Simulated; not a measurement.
A plane-wave DFT run (scalar-relativistic PAW potentials unless the input names others): input and command.

```yaml
crystal:
  lattice:
    - [0.0, 3.2904, 3.7017]
    - [3.2904, 0.0, 3.7017]
    - [3.2904, 3.2904, 0.0]
  atoms:
    - { symbol: Rb, position: [0.0, 0.0, 0.0] }
    - { symbol: Br, position: [0.5, 0.5, 0.5] }
basis:
  ecutwfc: 420
kpoints:
  mp_grids: { grid: [6, 6, 6] }
hamiltonian:
  xc: lda
scf:
  occupations: { method: gaussian, width: 0.05 }
  max_iter: 60
output:
  forces: true
  eigenvalues: true
  stress: true
```

```bash
dft run input.yaml --threads 1 --pin off --max-ram 1228MiB --backend cpu --events-out ev --progress --plain --runs-dir out
```

Task: What is wrong with this input?

Result: The program refuses it, because of a misspelt key (the key kpoints.mp_grid typed as mp_grids). With the key spelt rightly it is accepted.

Abridged log:
```
Error: YAML parse error: error: line 12 column 3: unknown field `mp_grids`, expected one of mp_grid, list, band_path, initial_grid, further_shifts
  --> <input>:12:3
   |
10 |   ecutwfc: 420
11 | kpoints:
12 |   mp_grids: { grid: [6, 6, 6] }
   |   ^ unknown field `mp_grids`, expected one of mp_grid, list, band_path, initial_grid, further_shifts
13 | hamiltonian:
14 |   xc: lda
   |
```